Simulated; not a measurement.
**NbAs2 at several levels of theory**

One geometry, relaxed with PBE, and single points on it; plane waves with PAW potentials, scalar-relativistic unless the row names spin-orbit coupling. No spin polarisation. Meshes are on the primitive cell of 6 atoms. Gaps are the least over mesh and band path; pressure is positive in compression. Smearing is Gaussian, 0.10 eV.

```
Nb As
1.0
     4.71740   -1.70535    0.00034
     4.71740    1.70535    0.00034
    -3.86361    0.00000    6.85425
Nb As
2 4
Direct
  0.82486 0.86153 0.30418
  0.13847 0.17514 0.69582
  0.12315 0.15982 0.02851
  0.84018 0.87685 0.97149
  0.57652 0.61319 0.39321
  0.38681 0.42348 0.60679
```

```tsv
level	cutoff (eV)	k mesh	gap (eV)	pressure (GPa)	rough cost with bands (core-min)
PBE	420	12×12×6	0	0.0	8
LDA	420	12×12×6	0	-7.4	8
```

Hardware used for the timed runs behind this: one thread of AMD EPYC (Zen 3). The hosts were shared, and the program was a development build.
